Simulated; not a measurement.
A relaxation computed with an electronic-structure code, from input to last step.

```yaml
crystal:
  lattice:
    - [6.220205, 0.0, 0.0]
    - [0.0, 4.086868, 4.282367]
    - [0.0, -4.086868, 4.282367]
  atoms:
    - { symbol: Sn, position: [0.5, 0.367267, 0.367267] }
    - { symbol: H, position: [0.201612, 0.729357, 0.729357] }
    - { symbol: H, position: [0.798388, 0.729357, 0.729357] }
    - { symbol: H, position: [0.320975, 0.914459, 0.914459] }
    - { symbol: H, position: [0.679025, 0.914459, 0.914459] }
    - { symbol: H, position: [0.0, 0.046757, 0.046757] }
    - { symbol: C, position: [0.0, 0.919041, 0.919041] }
    - { symbol: Br, position: [0.5, 0.868729, 0.351061] }
    - { symbol: Br, position: [0.5, 0.351061, 0.868729] }
    - { symbol: Br, position: [0.0, 0.390807, 0.390807] }
    - { symbol: "N", position: [0.186154, 0.847752, 0.847752] }
    - { symbol: "N", position: [0.813846, 0.847752, 0.847752] }
basis:
  ecutwfc: 420
kpoints:
  mp_grid: { grid: [4, 4, 4] }
hamiltonian:
  xc: pbe
  dispersion: d3bj
scf:
  occupations: { method: gaussian, width: 0.02 }
output:
  forces: true
  stress: true
  eigenvalues: true
  write_density: true
  write_potential: true
  elf: true
  volumetric_format: npy
relax:
  adjacent_minimum: "off"
  f_tol: 0.02
  max_steps: 70
  cell: { stress_tol: 0.1 }
```

```bash
dft run input.yaml --threads 2 --pin off --max-ram 5120MiB --backend cpu --events-out ev --progress --plain --runs-dir out
```

Level of theory: DFT PBE+D3(BJ), scalar-relativistic, plane waves, PAW.

Of 9 frames 9 are shown, positions in Å and forces in eV/Å; the SCF threshold varies from step to step. Steps run on the plane waves of an earlier cell, with a Pulay correction in the pressure. The basis is chosen afresh for the last frame, the zero of the energies, and can be on the way; energy and pressure step there, also at an unchanged geometry.

```xyz
12
Lattice="6.2202 0.0000 0.0000 0.0000 4.0869 4.2824 0.0000 -4.0869 4.2824" Properties=species:S:1:pos:R:3:forces:R:3 pbc="T T T" step=1 free_energy_over_end_meV_per_atom=1.77 pressure_GPa=-0.68
Sn    3.1101    0.0000    3.1455    0.0000    0.0000   -0.0090
H     1.2541    0.0000    6.2467   -0.0040    0.0000   -0.0300
H     4.9661    0.0000    6.2467    0.0040    0.0000   -0.0300
H     1.9965    0.0000    7.8321    0.0240    0.0000    0.0230
H     4.2237    0.0000    7.8321   -0.0240    0.0000    0.0230
H     0.0000    0.0000    0.4005    0.0000    0.0000    0.0060
C     0.0000    0.0000    7.8713    0.0000    0.0000   -0.0100
Br    3.1101    2.1156    5.2236    0.0000    0.0250   -0.0140
Br    3.1101   -2.1156    5.2236    0.0000   -0.0250   -0.0140
Br    0.0000    0.0000    3.3472    0.0000    0.0000    0.0350
N     1.1579    0.0000    7.2608   -0.0430    0.0000    0.0090
N     5.0623    0.0000    7.2608    0.0430    0.0000    0.0090
12
Lattice="6.1436 0.0000 0.0000 0.0000 4.0300 4.2531 0.0000 -4.0300 4.2531" Properties=species:S:1:pos:R:3:forces:R:3 pbc="T T T" step=2 free_energy_over_end_meV_per_atom=-0.33 pressure_GPa=0.03
Sn    3.0718    0.0000    3.1188    0.0000    0.0000    0.0020
H     1.2507    0.0000    6.1971   -0.0140    0.0000   -0.0300
H     4.8929    0.0000    6.1971    0.0140    0.0000   -0.0300
H     1.9959    0.0000    7.7814    0.0040    0.0000    0.0350
H     4.1477    0.0000    7.7814   -0.0040    0.0000    0.0350
H     0.0000    0.0000    0.4103    0.0000    0.0000    0.0030
C     0.0000    0.0000    7.8228    0.0000    0.0000    0.0010
Br    3.0718    2.0996    5.1748    0.0000   -0.0010    0.0050
Br    3.0718   -2.0996    5.1748    0.0000    0.0010    0.0050
Br    0.0000    0.0000    3.3463    0.0000    0.0000    0.0320
N     1.1565    0.0000    7.2113   -0.0370    0.0000   -0.0280
N     4.9871    0.0000    7.2113    0.0370    0.0000   -0.0280
12
Lattice="6.1330 0.0000 0.0000 0.0000 4.0309 4.2587 0.0000 -4.0309 4.2587" Properties=species:S:1:pos:R:3:forces:R:3 pbc="T T T" step=3 free_energy_over_end_meV_per_atom=-0.43 pressure_GPa=0.02
Sn    3.0665    0.0000    3.1325    0.0000    0.0000   -0.0020
H     1.2492    0.0000    6.2010   -0.0130    0.0000   -0.0160
H     4.8838    0.0000    6.2010    0.0130    0.0000   -0.0160
H     1.9950    0.0000    7.7867   -0.0080    0.0000    0.0180
H     4.1380    0.0000    7.7867    0.0080    0.0000    0.0180
H     0.0000    0.0000    0.4044    0.0000    0.0000   -0.0150
C     0.0000    0.0000    7.8276    0.0000    0.0000    0.0230
Br    3.0665    2.1045    5.1880    0.0000    0.0010    0.0000
Br    3.0665   -2.1045    5.1880    0.0000   -0.0010    0.0000
Br    0.0000    0.0000    3.3685    0.0000    0.0000    0.0290
N     1.1558    0.0000    7.2156    0.0080    0.0000   -0.0190
N     4.9772    0.0000    7.2156   -0.0080    0.0000   -0.0190
12
Lattice="6.1163 0.0000 0.0000 0.0000 4.0338 4.2675 0.0000 -4.0338 4.2675" Properties=species:S:1:pos:R:3:forces:R:3 pbc="T T T" step=4 free_energy_over_end_meV_per_atom=-0.56 pressure_GPa=-0.01
Sn    3.0582    0.0000    3.1515    0.0000    0.0000    0.0080
H     1.2463    0.0000    6.2045   -0.0160    0.0000   -0.0020
H     4.8700    0.0000    6.2045    0.0160    0.0000   -0.0020
H     1.9929    0.0000    7.7932   -0.0120    0.0000   -0.0050
H     4.1234    0.0000    7.7932    0.0120    0.0000   -0.0050
H     0.0000    0.0000    0.3921    0.0000    0.0000   -0.0310
C     0.0000    0.0000    7.8329    0.0000    0.0000    0.0170
Br    3.0582    2.1184    5.1999    0.0000   -0.0050    0.0020
Br    3.0582   -2.1184    5.1999    0.0000    0.0050    0.0020
Br    0.0000    0.0000    3.4435    0.0000    0.0000    0.0070
N     1.1548    0.0000    7.2199    0.0540    0.0000    0.0040
N     4.9615    0.0000    7.2199   -0.0540    0.0000    0.0040
12
Lattice="6.1156 0.0000 0.0000 0.0000 4.0390 4.2623 0.0000 -4.0390 4.2623" Properties=species:S:1:pos:R:3:forces:R:3 pbc="T T T" step=5 free_energy_over_end_meV_per_atom=-0.57 pressure_GPa=0.01
Sn    3.0578    0.0000    3.1504    0.0000    0.0000    0.0040
H     1.2425    0.0000    6.1954    0.0000    0.0000   -0.0230
H     4.8731    0.0000    6.1954    0.0000    0.0000   -0.0230
H     1.9935    0.0000    7.7823   -0.0040    0.0000    0.0010
H     4.1221    0.0000    7.7823    0.0040    0.0000    0.0010
H     0.0000    0.0000    0.3930    0.0000    0.0000   -0.0140
C     0.0000    0.0000    7.8240    0.0000    0.0000    0.0150
Br    3.0578    2.1220    5.1943    0.0000   -0.0030    0.0030
Br    3.0578   -2.1220    5.1943    0.0000    0.0030    0.0030
Br    0.0000    0.0000    3.4404    0.0000    0.0000    0.0100
N     1.1547    0.0000    7.2105    0.0190    0.0000    0.0110
N     4.9609    0.0000    7.2105   -0.0190    0.0000    0.0110
12
Lattice="6.1225 0.0000 0.0000 0.0000 4.0391 4.2531 0.0000 -4.0391 4.2531" Properties=species:S:1:pos:R:3:forces:R:3 pbc="T T T" step=6 free_energy_over_end_meV_per_atom=-0.62 pressure_GPa=0.03
Sn    3.0612    0.0000    3.1647    0.0000    0.0000    0.0020
H     1.2401    0.0000    6.1674    0.0020    0.0000   -0.0160
H     4.8824    0.0000    6.1674   -0.0020    0.0000   -0.0160
H     1.9936    0.0000    7.7548    0.0050    0.0000    0.0010
H     4.1289    0.0000    7.7548   -0.0050    0.0000    0.0010
H     0.0000    0.0000    0.3832    0.0000    0.0000    0.0090
C     0.0000    0.0000    7.7967    0.0000    0.0000   -0.0050
Br    3.0612    2.1253    5.1985    0.0000    0.0120   -0.0120
Br    3.0612   -2.1253    5.1985    0.0000   -0.0120   -0.0120
Br    0.0000    0.0000    3.4747    0.0000    0.0000    0.0000
N     1.1551    0.0000    7.1831   -0.0160    0.0000    0.0250
N     4.9674    0.0000    7.1831    0.0160    0.0000    0.0250
12
Lattice="6.1325 0.0000 0.0000 0.0000 4.0472 4.2418 0.0000 -4.0472 4.2418" Properties=species:S:1:pos:R:3:forces:R:3 pbc="T T T" step=7 free_energy_over_end_meV_per_atom=-0.60 pressure_GPa=-0.06
Sn    3.0662    0.0000    3.1552    0.0000    0.0000   -0.0010
H     1.2356    0.0000    6.1481   -0.0090    0.0000    0.0130
H     4.8969    0.0000    6.1481    0.0090    0.0000    0.0130
H     1.9954    0.0000    7.7338   -0.0160    0.0000   -0.0140
H     4.1371    0.0000    7.7338    0.0160    0.0000   -0.0140
H     0.0000    0.0000    0.3922    0.0000    0.0000   -0.0060
C     0.0000    0.0000    7.7827    0.0000    0.0000   -0.1310
Br    3.0662    2.1376    5.1783    0.0000    0.0010    0.0010
Br    3.0662   -2.1376    5.1783    0.0000   -0.0010    0.0010
Br    0.0000    0.0000    3.4674    0.0000    0.0000    0.0000
N     1.1542    0.0000    7.1648   -0.0210    0.0000    0.0700
N     4.9783    0.0000    7.1648    0.0210    0.0000    0.0700
12
Lattice="6.1302 0.0000 0.0000 0.0000 4.0434 4.2465 0.0000 -4.0434 4.2465" Properties=species:S:1:pos:R:3:forces:R:3 pbc="T T T" step=8 free_energy_over_end_meV_per_atom=-0.62 pressure_GPa=0.01
Sn    3.0651    0.0000    3.1617    0.0000    0.0000   -0.0020
H     1.2374    0.0000    6.1565    0.0010    0.0000   -0.0060
H     4.8928    0.0000    6.1565   -0.0010    0.0000   -0.0060
H     1.9942    0.0000    7.7429    0.0060    0.0000    0.0030
H     4.1360    0.0000    7.7429   -0.0060    0.0000    0.0030
H     0.0000    0.0000    0.3869    0.0000    0.0000    0.0080
C     0.0000    0.0000    7.7872    0.0000    0.0000   -0.0150
Br    3.0651    2.1372    5.1844    0.0000   -0.0020    0.0000
Br    3.0651   -2.1372    5.1844    0.0000    0.0020    0.0000
Br    0.0000    0.0000    3.4733    0.0000    0.0000    0.0000
N     1.1546    0.0000    7.1727   -0.0090    0.0000    0.0080
N     4.9756    0.0000    7.1727    0.0090    0.0000    0.0080
12
Lattice="6.1302 0.0000 0.0000 0.0000 4.0434 4.2465 0.0000 -4.0434 4.2465" Properties=species:S:1:pos:R:3:forces:R:3 pbc="T T T" step=9 free_energy_over_end_meV_per_atom=0.00 pressure_GPa=-0.03
Sn    3.0651    0.0000    3.1617    0.0000    0.0000   -0.0020
H     1.2374    0.0000    6.1565    0.0010    0.0000   -0.0080
H     4.8928    0.0000    6.1565   -0.0010    0.0000   -0.0080
H     1.9942    0.0000    7.7429    0.0080    0.0000    0.0040
H     4.1360    0.0000    7.7429   -0.0080    0.0000    0.0040
H     0.0000    0.0000    0.3869    0.0000    0.0000    0.0090
C     0.0000    0.0000    7.7872    0.0000    0.0000   -0.0160
Br    3.0651    2.1372    5.1844    0.0000   -0.0020    0.0000
Br    3.0651   -2.1372    5.1844    0.0000    0.0020    0.0000
Br    0.0000    0.0000    3.4733    0.0000    0.0000    0.0000
N     1.1546    0.0000    7.1727   -0.0100    0.0000    0.0080
N     4.9756    0.0000    7.1727    0.0100    0.0000    0.0080
```

Time: 96 s on 2 threads of Arm Neoverse V1, on a shared host, peak memory 0.53 GiB.